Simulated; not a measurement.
## ZrS2 (P-3m1), random displacements

Method: DFT PBE, scalar-relativistic, plane waves, PAW. The runs took a 420 eV cutoff, a Γ-centred 6×6×6 mesh and Gaussian smearing (0.05 eV). No spin polarisation. Energies are free energies at this smearing, counted from the undisturbed cell; pressure is positive in compression.

Reference structure (as given, not relaxed at this level):

```
Zr S
1.0
    -3.63000    0.00000    5.85000
    -3.63000    0.00000   -5.85000
     3.63000   -6.28734    0.00000
Zr S
4 8
Cartesian
  -1.8150 -3.1437 0.0000
  -3.6300 0.0000 0.0000
  1.8150 -3.1437 0.0000
  0.0000 0.0000 0.0000
  -1.8150 -1.0479 1.4578
  0.0000 -4.1916 1.4578
  -5.4450 -1.0479 1.4578
  -3.6300 -4.1916 1.4578
  -3.6300 -2.0958 -1.4578
  -1.8150 -5.2395 -1.4578
  0.0000 -2.0958 -1.4578
  1.8150 -5.2395 -1.4578
```

The cell holds layers and no dispersion correction was added, so their binding is poorly described.

The atoms are displaced (Å, in the unstrained cell):

```
atom ux uy uz
 Zr1  -0.063  -0.060   0.185
 Zr2   0.060   0.016  -0.008
 Zr3   0.108  -0.124  -0.178
 Zr4   0.096   0.165  -0.168
  S5   0.181  -0.263  -0.300
  S6   0.162   0.133   0.134
  S7  -0.018   0.107   0.029
  S8  -0.009   0.047  -0.199
  S9  -0.151   0.054   0.165
 S10  -0.022  -0.009   0.302
 S11  -0.292  -0.058  -0.108
 S12  -0.053  -0.008   0.145
```

The cell is not strained.

Task: What are the energy change, the stress and the forces?

Result: ΔE = 383.4 meV/atom; stress (xx, yy, zz, yz, xz, xy; compression positive) (14.24, 16.91, 12.51, 1.30, -6.04, 5.24) GPa; gap on the mesh 0.88 eV.
```
atom Fx (eV/Å) Fy Fz
 Zr1       2.98  -0.92  -2.82
 Zr2      -1.21  -0.81   3.11
 Zr3      -3.84   2.79   2.12
 Zr4      -2.37  -5.20   2.42
  S5      -0.17   5.43   3.84
  S6      -0.37  -0.81  -0.81
  S7       0.01  -0.11  -0.54
  S8      -1.96  -1.32   3.39
  S9       1.82   0.70  -2.54
 S10       3.72   1.10  -4.96
 S11       1.29   0.09   0.12
 S12       0.09  -0.94  -3.34
```

Cost: 1 run of about 2.9 core-minutes, on Intel Xeon Platinum 8259CL (Skylake/Cascade Lake) (shared hosts).